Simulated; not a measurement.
MnBr2 under changes of volume

One of the cells (26.075 Å³/atom); the others are scaled copies at fixed shape and fractional positions:

```
Br Mn
1.0
     3.82000    0.00000    0.00000
    -1.91000    3.30822    0.00000
     0.00000    0.00000    6.19000
Br Mn
2 1
Direct
  0.66667 0.33333 0.75000
  0.33333 0.66667 0.25000
  0.00000 0.00000 0.00000
```

- Program: an electronic-structure code
- Functional: LDA
- Potentials or basis: built-in PAW
- Cutoff: 420 eV (not typed: the program's choice for these potentials)
- k mesh: 7 × 7 × 4
- Occupations: fermi-dirac, width 0.05 eV
- Spin: collinear spin, ferromagnetic start
- Starting moments: [0.0, 0.0, 4.0] μB

```tsv
volume (Å³/atom)	energy over the lowest point (meV/atom)	pressure (GPa)	gap on the mesh (eV)	largest force (eV/Å)
24.511	0.00	-0.8	0.86	0.210
25.032	4.43	-1.9	0.95	0.331
25.554	11.92	-2.7	1.03	0.443
26.075	22.15	-3.5	1.11	0.546
26.597	34.79	-4.2	1.18	0.641
27.118	49.57	-4.8	1.25	0.729
27.640	?	?	?	?
```

Problem. What does the run at 27.640 Å³/atom give?

Solution. Energy over the lowest point 66.25 meV/atom; pressure -5.4 GPa; gap on the mesh 1.31 eV; largest force 0.810 eV/Å.

Worked out: A Birch-Murnaghan fit of order 3 (a polynomial in V^(-2/3)) to the other rows has its minimum at 24.11 Å³/atom, just outside them, with B0 = V·E''(V) = 54 GPa and B' = 4.5 at fixed shape and positions, which overstates the stiffness. It gives 66.28 meV/atom at 27.640 Å³/atom, against the run's 66.25, and -dE/dV = -5.4 GPa, against -5.4. A straight line through the other rows of the gap, of slope 3.85 eV per unit of ln V, extrapolates to 1.33 eV, against the run's 1.31.

Energies are extrapolated to zero smearing.

Caveats: odd divisions of the mesh miss points on the zone boundary, where band edges often lie, so the gap on the mesh can be too wide; the cell's inner coordinates are idealised or old, which leaves forces on the atoms; the PAW data sets come from PBE, with cores solved anew for the run's functional, which leaves a small shift of forces and pressure.

A mesh can miss the band edges. Spin-orbit coupling on Br is left out.

Time and hardware: 7 timed runs behind this (LDA single point; inputs of 3 atoms) took 5.6 to 9.6 s of wall time each (median 7.5 s), on one thread of Intel Xeon at 2.3 GHz. Launch command: `dft run input.yaml --threads 1 --pin off --max-ram 3584MiB --backend cpu --events-out ev --progress --plain --runs-dir out`. The hosts were shared with other jobs. The program was a development build.
